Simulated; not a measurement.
# Ni3Ge: convergence and cost

One table from this session's results is given with a row withheld; the runs are named, their logs left out.

Program: an electronic-structure code. Level of theory: DFT PBEsol, scalar-relativistic, plane waves, PAW for the base; runs at other levels say so in their headings and inputs. These are calculated values, not measurements.

1 further run of the same task is left out (set aside as unsound or not needed).

**Starting point**

It takes space group Pm-3m (No. 221, cubic). Conventional cell: a = 3.530 Å, b = 3.530 Å, c = 3.530 Å, α = 90.00°, β = 90.00°, γ = 90.00°. Around Ni (site symmetry 4/mmm) lie 8 Ni at 2.50 Å and 4 Ge at 2.50 Å. Ge (site symmetry m-3m) has 12 Ni at 2.50 Å as nearest neighbours.

Coordinates:

```
CELL_PARAMETERS angstrom
3.53033 0.00000 0.00000
0.00000 3.53033 0.00000
0.00000 0.00000 3.53033
ATOMIC_POSITIONS crystal
Ni 0.50000 0.00000 0.50000
Ni 0.00000 0.50000 0.50000
Ni 0.50000 0.50000 0.00000
Ge 0.00000 0.00000 0.00000
```

Source of the structure: the Materials Project (structure only). It is taken as it stands there.

**The base run, which the others are set against**

File input.yaml:

```yaml
crystal:
  lattice:
    - [3.5303341067, 0.0, 0.0]
    - [0.0, 3.5303341067, 0.0]
    - [0.0, 0.0, 3.5303341067]
  atoms:
    - { symbol: Ni, position: [0.5, 0.0, 0.5] }
    - { symbol: Ni, position: [0.0, 0.5, 0.5] }
    - { symbol: Ni, position: [0.5, 0.5, 0.0] }
    - { symbol: Ge, position: [0.0, 0.0, 0.0] }
basis:
  ecutwfc: 420
kpoints:
  mp_grid: { grid: [12, 12, 12] }
hamiltonian:
  xc: pbesol
scf:
  occupations: { method: gaussian, width: 0.1 }
output:
  forces: true
  stress: true
  eigenvalues: true
  populations: true
```

It was run beforehand and gave: -5417.4469 eV/atom at zero smearing, pressure -0.99 GPa, largest force 0.000 eV/Å, no gap on the mesh, in 7 SCF cycles and 17 s.

Set-up of the first run:

File input.yaml:

```yaml
crystal:
  lattice:
    - [3.5303341067, 0.0, 0.0]
    - [0.0, 3.5303341067, 0.0]
    - [0.0, 0.0, 3.5303341067]
  atoms:
    - { symbol: Ni, position: [0.5, 0.0, 0.5] }
    - { symbol: Ni, position: [0.0, 0.5, 0.5] }
    - { symbol: Ni, position: [0.5, 0.5, 0.0] }
    - { symbol: Ge, position: [0.0, 0.0, 0.0] }
basis:
  ecutwfc: 420
kpoints:
  mp_grid: { grid: [12, 12, 12] }
hamiltonian:
  xc: lda
scf:
  occupations: { method: gaussian, width: 0.1 }
output:
  forces: true
  stress: true
  eigenvalues: true
relax:
  adjacent_minimum: "off"
  f_tol: 0.01
  max_steps: 60
  cell: { stress_tol: 0.05 }
```

Command:

```bash
$ dft run input.yaml --threads 1 --pin off --max-ram 2560MiB --backend cpu --events-out ev --progress --plain --runs-dir out
```

Steps of the session up to this table: Relaxation, functional: LDA; Relaxing with functional PBEsol; Relaxation, functional: PBE; Relaxing with functional r2SCAN.

One of the session's tables, all rows but one given; the rest of the session is left out.

It belongs to the step «What the functional of a full relaxation changes». 

| functional | a (Å) | volume (Å³/atom) |
| --- | --- | --- |
| LDA | 3.489 | 10.62 |
| PBEsol | 3.525 | 10.95 |
| PBE | ? | ? |
| r2SCAN | 3.533 | 11.02 |

**Question.** Estimate the row for PBE.

As computed: a (Å): 3.578; volume (Å³/atom): 11.45. In the column «a (Å)» it is the highest.

Limits of these values: The final runs have no spin polarisation, so no magnetic state was tried and one may lie lower.

Wall times with 4 atoms in the input, where recorded: PBEsol single point, 13 s; PBEsol cell relaxation, 64 s; PBE cell relaxation, 73 s; LDA cell relaxation, 74 s; r2SCAN cell relaxation, 2.1 min. They ran on one thread of Intel Xeon Platinum 8259CL (Skylake/Cascade Lake) or Intel Xeon at 2.5 GHz (Skylake/Cascade Lake). This isn't a like-for-like benchmark. The hosts were shared, and the program was a development build.
